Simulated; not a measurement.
Crystal: NbRu3.

```
CELL_PARAMETERS angstrom
3.88511 0.00000 0.00000
0.00000 3.88511 0.00000
0.00000 0.00000 3.88511
ATOMIC_POSITIONS crystal
Ru 0.50000 0.00000 0.50000
Ru 0.50000 0.50000 0.00000
Ru 0.00000 0.50000 0.50000
Nb 0.00000 0.00000 0.00000
```

The cell comes from a database or a generator and needn't be the stable form of this composition.

| Item | Value |
| --- | --- |
| Program | unnamed code |
| Task | single point |
| Functional | PBE |
| Potentials or basis | built-in PAW |
| Cutoff | 420 eV (not typed: the program's choice for these potentials) |
| k mesh | 7 × 7 × 7 |
| Occupations | fermi-dirac, width 0.05 eV |
| Spin | no spin polarisation |

On this cell: pressure 1.8 GPa; largest force zero by symmetry; band gap on the k mesh none (metal or under the smearing width).

The same run follows on a disturbed copy (atoms moved at random, drawn with an rms of 0.05 Å):

```xyz
4
Lattice="3.8851 0.0000 0.0000 0.0000 3.8851 0.0000 0.0000 0.0000 3.8851" Properties=species:S:1:pos:R:3 pbc="T T T"
Ru    1.9348   -0.0030    1.9360
Ru    1.9630    1.9717   -0.0410
Ru   -0.0230    1.9328    1.9018
Nb    0.0051   -0.0873   -0.0118
```

Q: What changes?

A: The energy (extrapolated to zero smearing) moves by +13.3 meV/atom; pressure 2.6 GPa; largest force 0.771 eV/Å; band gap on the k mesh none (metal or under the smearing width).

Forces on the atoms (eV/Å):
```
Ru   0.022  0.132 -0.202
Ru  -0.274 -0.651  0.131
Ru   0.229 -0.247  0.161
Nb   0.023  0.765 -0.090
```

Stress tensor (GPa, compression positive):
```
 2.57  0.21 -0.02
 0.21  2.55 -0.33
-0.02 -0.33  2.57
```

Cost: of two timed runs behind this (PBE single point; inputs of 4 atoms), the shorter took 1.6 s of wall time and the longer 15 s, on 2 threads of Arm Neoverse V1. Launch command: `dft run input.yaml --threads 2 --pin off --max-ram 5120MiB --backend cpu --events-out ev --progress --plain --runs-dir out`. The hosts were shared, and the program was a development build.
